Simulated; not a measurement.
MoSi$_{2}$: energy along a strain

MoSi$_{2}$, I4/mmm, a = 3.190 Å, c = 7.821 Å. The program: PBEsol, PAW, 420 eV, Γ-centred 20×20×20 mesh on 3 atoms, Gaussian smearing 0.15 eV; no spin polarisation. Cell vectors (Å): -1.595 1.595 3.911; 1.595 -1.595 3.911; 1.595 1.595 -3.911. The cell is strained by x per cent times the pattern (1 -1 0 0 0 0) in the order xx yy zz yz xz xy (engineering shears), with fractional coordinates held. y is the free energy over the start, V0 = 13.266 Å³/atom. Symmetry makes y even in x.

| x (%) | y (meV/atom) |
| --- | --- |
| -6.00 | ? |
| -3.00 | 21.74 |
| 0.00 | 0.00 |
| 1.50 | 5.46 |
| 3.75 | 33.89 |
| 4.50 | 48.65 |
| 5.25 | 65.94 |

Problem. Fit y = c2 x² + c4 x⁴ to the other rows, get the stiffness along the pattern, and predict the missing energy.

Solution. Least squares on the rows shown. y = 2.4282 x² − 0.0012939 x⁴. The clamped-ion stiffness p·C·p = 2 × 24.28 eV × 160.2 / 13.266 Å³ = 586 GPa. At x = -6.00 the fit asked for gives 85.74 meV/atom. The run gave 85.70 meV/atom, so the fit is 0.04 meV/atom too high, a small miss on the scale of the series.

Cost: 7 runs of about 3.2 core-minutes in all, on Intel Xeon Platinum 8488C (Sapphire Rapids) (shared hosts).

The energy rises almost harmonically, with a small negative quartic term that signals only slight softening up to the largest distortion. For this pattern the stiffness of 586 GPa equals 2(C11 − C12), so it measures resistance to in-plane shear, not to compression. Such a high value fits the usual picture of MoSi₂, in which directional Mo d–Si p bonding resists changes in bond angle and length that a nearly volume-conserving distortion cannot avoid; the energies alone do not separate this from other electronic contributions.

Holding the fractional coordinates costs nothing at harmonic order. The only free internal coordinate, the Si height, is fully symmetric and cannot couple linearly to a strain that changes sign under the fourfold rotation. The quadratic coefficient therefore also describes the relaxed-ion response, whereas relaxation could lower the quartic one. The positive curvature shows stability against this homogeneous shear, but says nothing about C11 and C12 separately or about the shears involving the c axis.
